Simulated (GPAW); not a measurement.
# Te2Pd (Merenskyite) (P-3m1) in GPAW: further runs

One crystal, Te2Pd (Merenskyite), is run at these levels: PBE; tasks: equation of state, band structure.

Program: GPAW 26.7.0. These are calculated values, not measurements. Logs are shortened: lines on timing, memory, paths and dates and some standing lists are left out, and cuts for length are marked. The log counts tension as positive stress, the text compression.

## 1. Starting point

The structure is trigonal, space group P-3m1 (No. 164). The conventional cell has a = 4.037 Å, b = 4.037 Å, c = 5.126 Å, α = 90.00°, β = 90.00°, γ = 120.00°. Around Te (site symmetry 3m) lie 3 Pd at 2.66 Å. Pd (site symmetry -3m) has 6 Te at 2.66 Å as nearest neighbours.

## 2. Equation of state, PBE

File run.py:

```python
from ase.eos import EquationOfState
from ase.io import Trajectory
from ase.spacegroup import crystal
from ase.units import GPa
from gpaw import GPAW, PW, setup_paths

setup_paths.insert(0, '.')

# Te 2d
# Pd 1a
atoms = crystal(['Te', 'Pd'],
                basis=[[0.6666666667, 0.3333333333, 0.75],
                       [0.0, 0.0, 0.0]],
                spacegroup=164, setting=1,  # P-3m1
                cellpar=[4.0365, 4.0365, 5.1262, 90.0, 90.0, 120.0],
                primitive_cell=True)

traj = Trajectory('eos.traj', 'w')
volumes, energies = [], []
for x in [0.94, 0.96, 0.98, 1.0, 1.02, 1.04, 1.06]:
    a = atoms.copy()
    a.set_cell(atoms.cell * x**(1 / 3), scale_atoms=True)
    calc = GPAW(mode=PW(600),
                xc='PBE',
                kpts={'size': (6, 6, 4), 'gamma': True},
                occupations={'name': 'fermi-dirac', 'width': 0.05},
                nbands=26,
                convergence={'density': 1e-05, 'energy': 1e-05},
                maxiter=150,
                txt=f'eos-{x:.2f}.txt')
    a.calc = calc
    energies.append(a.get_potential_energy(force_consistent=True))
    volumes.append(a.get_volume())
    p = -a.get_stress()[:3].mean() / GPa
    calc.write(f'eos-{x:.2f}.gpw')
    traj.write(a)
    print(f'{x:.2f} {volumes[-1]:10.4f} A^3 {energies[-1]:14.6f} eV {p:9.3f} GPa', flush=True)

v0, e0, B = EquationOfState(volumes, energies, eos='birchmurnaghan').fit()
print(f'V0 = {v0:.4f} A^3, E0 = {e0:.6f} eV, B0 = {B / GPa:.2f} GPa')
```

Potentials or basis: PAW data sets generated in the run's folder for this functional, pw.

The run is started by

```console
gpaw-setup -f PBE Pd Te
OMP_NUM_THREADS=1 python run.py
```

What it wrote:

```text
__  _  _
 | _ |_)|_||  |
 |__||  | ||/\| - 26.7.0

Input parameters:
  mode=PW(ecut=600.0),
  convergence={'density': 1e-05, 'energy': 1e-05},
  kpts=MonkhorstPack(size=(6, 6, 4), gamma=True),
  maxiter=150,
  nbands=26,
  occupations=Occupations(name='fermi-dirac', width=0.05),
  xc=XC(name='PBE')

Diagonalizing LCAO Hamiltonian
Converting LCAO to pw mode

             Te

         Te

       Pd

Atoms  # Å, Bohr magnetons
|   | symbol |         x |        y |        z |    initial magnetic moments |
|---|--------|-----------|----------|----------|-----------------------------|
| 0 |     Te |  1.977050 | 1.141450 | 3.766166 | ( 0.0000,  0.0000,  0.0000) |
| 1 |     Te | -0.000000 | 2.282900 | 1.255389 | ( 0.0000,  0.0000,  0.0000) |
| 2 |     Pd |  0.000000 | 0.000000 | 0.000000 | ( 0.0000,  0.0000,  0.0000) |

Unit cell  # Å
| periodic |         x |        y |        z |  lengths |     angles |
|----------|-----------|----------|----------|----------|------------|
|      yes |  3.954099 | 0.000000 | 0.000000 | 3.954099 |  90.000000 |
|      yes | -1.977050 | 3.424350 | 0.000000 | 3.954099 |  90.000000 |
|      yes |  0.000000 | 0.000000 | 5.021554 | 5.021554 | 120.000000 |

Number of symmetries: 12
Symmetry operations  # r_c * U_cc + t_c -> r_c
|    | kind |            matrix            |
|----|------|------------------------------|
|  0 |  σ   |  1, 1, 0,  0,-1, 0,  0, 0, 1 |
|  1 |  S6  |  1, 1, 0, -1, 0, 0,  0, 0,-1 |
|  2 |  E   |  1, 0, 0,  0, 1, 0,  0, 0, 1 |
|  3 |  C2  |  1, 0, 0, -1,-1, 0,  0, 0,-1 |
|  4 |  C2  |  0, 1, 0,  1, 0, 0,  0, 0,-1 |
|  5 |  C3  |  0, 1, 0, -1,-1, 0,  0, 0, 1 |
|  6 |  S6  |  0,-1, 0,  1, 1, 0,  0, 0,-1 |
|  7 |  σ   |  0,-1, 0, -1, 0, 0,  0, 0, 1 |
|  8 |  σ   | -1, 0, 0,  1, 1, 0,  0, 0, 1 |
|  9 |  i   | -1, 0, 0,  0,-1, 0,  0, 0,-1 |
| 10 |  C3  | -1,-1, 0,  1, 0, 0,  0, 0, 1 |
| 11 |  C2  | -1,-1, 0,  0, 1, 0,  0, 0,-1 |

BZ-sampling:
  Number of BZ points: 144
  Number of IBZ points: 24

  Monkhorst-Pack size: [6, 6, 4]
  Monkhorst-Pack shift: [0.08333333333333333, 0.08333333333333333, 0.125]

K-points  # in reciprocal-cell coordinates
|     |                                coordinates |     weight |
|-----|--------------------------------------------|------------|
|   0 | (  0.00000000,   0.00000000,   0.00000000) | 0.00694444 |
|   1 | (  0.00000000,   0.00000000,   0.25000000) | 0.01388889 |
|   2 | (  0.00000000,   0.00000000,   0.50000000) | 0.00694444 |
|   3 | (  0.16666667,   0.00000000,  -0.25000000) | 0.04166667 |
|   4 | (  0.16666667,   0.00000000,   0.00000000) | 0.04166667 |
|   5 | (  0.16666667,   0.00000000,   0.25000000) | 0.04166667 |
|   6 | (  0.16666667,   0.00000000,   0.50000000) | 0.04166667 |
|   7 | (  0.33333333,  -0.16666667,   0.00000000) | 0.04166667 |
|   8 | (  0.33333333,  -0.16666667,   0.25000000) | 0.08333333 |
|   9 | (  0.33333333,  -0.16666667,   0.50000000) | 0.04166667 |
| ... |                                            |            |
|  23 | (  0.50000000,   0.50000000,   0.50000000) | 0.02083333 |

Plane wave coefficients: 2292
Cutoff: 600.0 eV

Spin-components: 1 (collinear spins)
Bands:           26
Projectors:      16
Spin-degeneracy: 2
Datatype:        complex128

Parallelization:
  kpt:    1
  domain: 1
  band:   1

Density:
  Valence electrons: 28.0
  Components: 1
  Grid points: [24 24 30]
  Charge: 0.0  # |e|

Potential:
  Grid points: [24 24 30]

species:
  Te:
    name:    Tellurium
    Z:       52.0
    valence: 6
    core:    46
    charge:  0.0  # [|e|]
    compensation charges:
      type: gauss
      rc: 0.36  # [Å]
      lmax: 2
    cutoffs:
      filter: 2.09  # [Å]
      core: 3.17  # [Å]
    projectors
    | kind |    occ | energy [eV] | rcut [Å] |
    |------|--------|-------------|----------|
    |   5s |  2.000 |     -15.089 |    1.180 |
    |   5p |  4.000 |      -5.955 |    1.196 |
    |    s |        |      12.123 |    1.180 |
    |    p |        |      21.256 |    1.196 |
    |    d |        |       0.000 |    1.238 |

    Using partial waves for Te as LCAO basis

  Pd:
    name:    Palladium
    Z:       46.0
    valence: 16
    core:    30
    charge:  0.0  # [|e|]
    compensation charges:
      type: gauss
      rc: 0.38  # [Å]
      lmax: 2
    cutoffs:
      filter: 2.38  # [Å]
      core: 2.28  # [Å]
    projectors
    | kind |    occ | energy [eV] | rcut [Å] |
    |------|--------|-------------|----------|
    |   5s |  0.000 |      -3.315 |    1.228 |
    |   4p |  6.000 |     -51.209 |    1.360 |
    |   5p |  0.000 |      -0.314 |    1.360 |
    |   4d | 10.000 |      -4.047 |    1.228 |
    |    s |        |      23.896 |    1.228 |
    |    d |        |      23.165 |    1.228 |

    Using partial waves for Pd as LCAO basis

Reference energy: -506808.861814  # eV

eigensolver:
  PPCG
  Converge bands: occupied
  niter=2

density mixing:
  MSR1-Mixer
  Pratt-step length: 0.05
  Maximum mixing coefficient: 0.75
  Old densities: 10
  SVD Regularization: 0.005
  Good broyden scale: 1.0
  Trust region scale: 1.0
  Backstep threshold: 4.0
  History deletion threshold: 6.0
  Fourier metric: weight=20.0, sigma=0.015

occupation numbers:
  Fermi-Dirac:
    width: 0.0500  # eV

poisson solver:
  ecut: 4800.0  # eV

xc functional:
  name: PBE with 2 nearest neighbor stencil

convergence criteria:
- Maximum integral of absolute [dens]ity change: 1e-05 electrons / valence electron
- Maximum [total energy] change in last 3 cyles: 1e-05 eV / valence electron
- Maximum integral of absolute [eigenst]ate change: 4e-08 eV^2 / valence electron
maximum number of iterations: 150

SCF iterations
|iter     | |      energy | eigst |  dens |
|---------|-|-------------|-------|-------|
|iter:   1| |  -13.985093 | +0.46 |       |
|iter:   2| |  -12.407950 | -1.39 | -0.87 |
|iter:   3| |  -10.986515 | -1.02 | -1.02 |
|iter:   4| |  -10.942366 | -2.52 | -1.48 |
|iter:   5| |  -10.911366 | -2.80 | -1.65 |
|iter:   6| |  -10.909935 | -4.26 | -2.29 |
|iter:   7| |  -10.909904 | -5.06 | -2.90 |
|iter:   8| |  -10.909911c| -6.00 | -3.56 |
|iter:   9| |  -10.909910c| -7.06 | -4.13 |
|iter:  10| |  -10.909910c| -7.95c| -4.73 |
|iter:  11| |  -10.909910c| -8.15c| -5.36c|

Converged in 11 steps
Energy contributions relative to reference atoms: (reference = -506808.861814)

Energy contributions:
  Kinetic:          29.575592
  Coulomb:         -29.938064
  Zero:              0.051764
  External:          0.000000
  Xc:              -10.592990
  Entropy:          -0.012423
  Spinorbit:         0.000000
  ----------------------------
  Free energy:     -10.916121
  Extrapolated:    -10.909910

dipole moment: (-5.903081, -10.224436, -14.993372)  # |e|*Ang

Fermi level: 9.237
Eigenvalues  # (at kpt = [0.000, 0.000, 0.000])
| band index |      eig [eV] | occ [0-2] |
|------------|---------------|-----------|
|          0 |       -42.358 |     2.000 |
|        ... |               |           |
|          5 |         2.383 |     2.000 |
|          6 |         3.220 |     2.000 |
|          7 |         3.220 |     2.000 |
|          8 |         5.115 |     2.000 |
|          9 |         5.115 |     2.000 |
|         10 |         6.539 |     2.000 |
[... 8 lines left out ...]
|         19 |        15.481 |     0.000 |
|         20 |        18.868 |     0.000 |
|        ... |               |           |
|         25 |        20.136 |     0.000 |

No gap
No difference between direct/indirect transitions

Stress tensor  # eV/Ang^3
|         x |         y |         z |
|-----------|-----------|-----------|
| -0.093712 |  0.000000 |  0.000000 |
|  0.000000 | -0.093712 |  0.000000 |
|  0.000000 |  0.000000 | -0.073812 |

# Writing to eos-0.94.gpw (mode='')
```

Wall time 2.6 min (1 thread of Intel Xeon 6975P-C (Granite Rapids), shared host); peak memory 0.27 GiB.

What came out:

```
Equilibrium volume                        : 25.78 Å³/atom (rough: see the caveat)
Bulk modulus at fixed shape and positions : 79 GPa (rough)
```

Energy against volume, from the lowest point:
| volume (Å³/atom) | energy (meV/atom) |
| --- | --- |
| 22.664 | 118.82 |
| 23.147 | 81.21 |
| 23.629 | 51.80 |
| 24.111 | 29.72 |
| 24.593 | 14.18 |
| 25.075 | 4.48 |
| 25.558 | 0.00 |

Caveat: the minimum lies near or beyond the end of the volumes run; the cell was scaled at fixed shape and fractional positions, which overstates the stiffness of a crystal with free parameters, most of all of layers and chains; the cell's inner coordinates are idealised or old, which leaves forces on the atoms.

## 3. Band structure, PBE

File run.py:

```python
from ase.dft.bandgap import bandgap
from ase.io import read, write
from ase.units import GPa
from gpaw import GPAW, PW, setup_paths

setup_paths.insert(0, '.')

atoms = read('Te2Pd.xyz')

calc = GPAW(mode=PW(600),
            xc='PBE',
            kpts={'size': (6, 6, 4), 'gamma': True},
            occupations={'name': 'fermi-dirac', 'width': 0.05},
            nbands=26,
            convergence={'density': 1e-05, 'energy': 1e-05},
            maxiter=150,
            txt='gpaw.txt')
atoms.calc = calc
energy = atoms.get_potential_energy()
forces = atoms.get_forces()
stress = atoms.get_stress()
calc.write('gs.gpw')
write('result.traj', atoms)
print(f'Energy: {energy:.6f} eV')
print('Forces (eV/A):')
print(forces.round(4))
print('Stress (GPa):', (stress / GPa).round(3))
print('Fermi level:', round(calc.get_fermi_level(), 4), 'eV')
print(f'Gap: {bandgap(calc)[0]:.4f} eV, direct: {bandgap(calc, direct=True)[0]:.4f} eV')

path = atoms.cell.bandpath('GMKGALHA,LM,KH', npoints=80, eps=1e-4)
bs_calc = calc.fixed_density(kpts=path, symmetry='off', nbands=42,
                             convergence={'bands': 'CBM+6.0', 'eigenstates': 1e-6}, txt='bands.txt')
bs = bs_calc.band_structure()
bs.write('bs.json')
print(f'Gap on the path: {bandgap(bs_calc)[0]:.4f} eV')
```

File Te2Pd.xyz:

```xyz
3
Lattice="4.0365000000 0.0000000000 0.0000000000 -2.0182500000 3.4957115424 0.0000000000 0.0000000000 0.0000000000 5.1262000000" Properties=species:S:1:pos:R:3 pbc="T T T"
Te     2.0182500002      1.1652371807      3.8446500000
Te    -0.0000000002      2.3304743617      1.2815500000
Pd     0.0000000000      0.0000000000      0.0000000000
```

Potentials or basis: PAW data sets generated in the run's folder for this functional, pw.

The run is started by

```console
gpaw-setup -f PBE Pd Te
OMP_NUM_THREADS=1 python run.py
```

Run time: 64 s. Hardware: 1 thread of Intel Xeon 6975P-C (Granite Rapids), shared host; peak memory 0.38 GiB.

Results (log left out):

```
Free energy             : -11.1834 eV
Pressure                : 6.2 GPa
Largest force           : 0.914 eV/Å
Band gap along the path : none (metal or under the smearing width)
```

Forces in eV/Å, atoms in the order of the input:
```
Te   0.000  0.000 -0.914
Te   0.000  0.000  0.914
Pd   0.000  0.000  0.000
```

Stress tensor (GPa, compression positive):
```
6.54 0.00 0.00
0.00 6.54 0.00
0.00 0.00 5.51
```

Levels at the corners of the path, in eV from the Fermi level:
| point | band 10 | band 11 | band 12 | band 13 | band 14 | band 15 | band 16 | band 17 | band 18 | band 19 |
| --- | --- | --- | --- | --- | --- | --- | --- | --- | --- | --- |
| Γ | -3.75 | -2.48 | -0.30 | -0.30 | 0.76 | 0.76 | 1.67 | 2.92 | 5.18 | 6.25 |
| M | -3.58 | -3.47 | -3.35 | -3.07 | -2.57 | 0.06 | 2.29 | 3.66 | 5.82 | 6.19 |
| K | -4.24 | -3.64 | -1.97 | -1.97 | -1.70 | -0.44 | -0.44 | 3.87 | 6.62 | 7.55 |
| Γ | -3.75 | -2.48 | -0.30 | -0.30 | 0.76 | 0.76 | 1.67 | 2.92 | 5.18 | 6.25 |
| A | -3.78 | -1.99 | -0.96 | -0.94 | -0.94 | 1.77 | 1.77 | 4.49 | 5.31 | 5.31 |
| L | -3.60 | -3.47 | -3.13 | -2.39 | -0.45 | 0.32 | 1.18 | 4.70 | 5.10 | 6.93 |
| H | -3.97 | -3.79 | -3.51 | -2.82 | -2.82 | 2.34 | 2.34 | 7.13 | 7.20 | 7.20 |
| A | -3.78 | -1.99 | -0.96 | -0.94 | -0.94 | 1.77 | 1.77 | 4.49 | 5.31 | 5.31 |
| L | -3.60 | -3.47 | -3.13 | -2.39 | -0.45 | 0.32 | 1.18 | 4.70 | 5.10 | 6.93 |
| M | -3.58 | -3.47 | -3.35 | -3.07 | -2.57 | 0.06 | 2.29 | 3.66 | 5.82 | 6.19 |
| K | -4.24 | -3.64 | -1.97 | -1.97 | -1.70 | -0.44 | -0.44 | 3.87 | 6.62 | 7.55 |
| H | -3.97 | -3.79 | -3.51 | -2.82 | -2.82 | 2.34 | 2.34 | 7.13 | 7.20 | 7.20 |

Caveat: spin-orbit coupling is left out, which moves the levels of the heavy elements; the cell's inner coordinates are idealised or old, which leaves forces on the atoms.
